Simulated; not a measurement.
## Competing collinear orders in MnPd (P4/mmm)

The source of the geometry is a structure as deposited in COD, repeated to hold the magnetic orders; atoms and cell stay fixed.

Settings: PBEsol, 6×9×6 k mesh, Fermi–Dirac smearing of 0.1 eV. PAW means the program on its default frozen-core files; LAPW is all-electron LAPW. Site moments are integrated in spheres about the atoms, whose radii differ between the methods.

The first input and its command:

```yaml
crystal:
  lattice:
    - [0.0, 2.877, 3.585]
    - [2.877, 0.0, 0.0]
    - [0.0, 2.877, -3.585]
  atoms:
    - { symbol: Mn, position: [0.0, 0.0, 0.0], spin: 4.0 }
    - { symbol: Mn, position: [0.5, 0.0, 0.5], spin: 4.0 }
    - { symbol: Pd, position: [0.5, 0.5, 0.0] }
    - { symbol: Pd, position: [0.0, 0.5, 0.5] }
magnetization:
  spin_polarized: true
kpoints:
  mp_grid: { grid: [6, 9, 6] }
scf:
  occupations: { method: fermi_dirac, width: 0.1 }
  lower_state_search: "off"
hamiltonian:
  xc: pbesol
  pseudopotentials: { kind: paw }
output:
  forces: true
  stress: true
  eigenvalues: true
  populations: true
```

Command: `dft run input.yaml --threads 2 --pin off --max-ram 6144MiB --backend cpu --events-out ev --progress --plain --runs-dir out`

The input for «start Mn1↑ Mn2↓» by LAPW differs from it in these lines, output keys apart:

```diff
-    - { symbol: Mn, position: [0.5, 0.0, 0.5], spin: 4.0 }
+    - { symbol: Mn, position: [0.5, 0.0, 0.5], spin: -4.0 }
-  pseudopotentials: { kind: paw }
+  pseudopotentials: { kind: all_electron, lapw: { basis_error: 0.001 } }
```

Energies count from the run that starts all moments parallel. Patterns list the atoms that start with 0.5 μB or more.

| start | ΔF PAW (meV/atom) | ΔF LAPW (meV/atom) | largest moment, PAW (μB) | M, PAW (μB/cell) | order at the end, PAW | P, PAW (GPa) |
| --- | --- | --- | --- | --- | --- | --- |
| Mn1↑, Mn2↑ | 0.0 | 0.0 | 3.87 | 8.71 | kept | -4.6 |
| Mn1↑, Mn2↓ | -11.5 | -11.3 | ? | 0.00 | kept | -5.9 |
| no spin polarisation | ? | – | 0.00 | 0.00 | – | -26.2 |

Question: Fill in "largest moment, PAW (μB)" for the row "Mn1↑, Mn2↓".

Answer: 3.83.

Question: Give the missing entry: row "no spin polarisation", column "ΔF PAW (meV/atom)".

Answer: +594.4.

Question: Map the PAW energies of the orders that kept their pattern on E = −Σ J s_i s_j over ordered pairs, with couplings only between Mn atoms 2.88 Å apart. What J follows?

Answer: Per Mn atom, ΔE = Σ J·(n_parallel state − n_order), where n is the mean of Σ s_i s_j over a shell: Mn1↑, Mn2↓ has ΔE = -23.0 meV and Δn = 4.0. This gives J(2.88 Å) = -5.74 meV, which fits exactly since there are as many orders as couplings. All other shells are lumped into these numbers, so they are effective couplings.

The lowest of these ends as follows. Site moments (μB): Mn1 3.83, Mn2 -3.83, Pd3 0.00, Pd4 0.00. Cell moment 0.00 μB. Orders of other supercells weren't tried and can lie lower.

The PAW files were made with PBE; the program remakes their cores once for the run's functional and then keeps them frozen. The runs typed with the search for lower states off end where their start leads. None of this fixes the real material's magnetic order: only patterns that fit the cell were computed, at zero temperature, with a functional that can overstate moments.

Run times: 5 timed runs behind this (inputs of 4 atoms) took 3.8 to 94 s of wall time each (median 15 s), on 2 threads of Arm Neoverse V1. The hosts were shared with other jobs. The program was a development build.
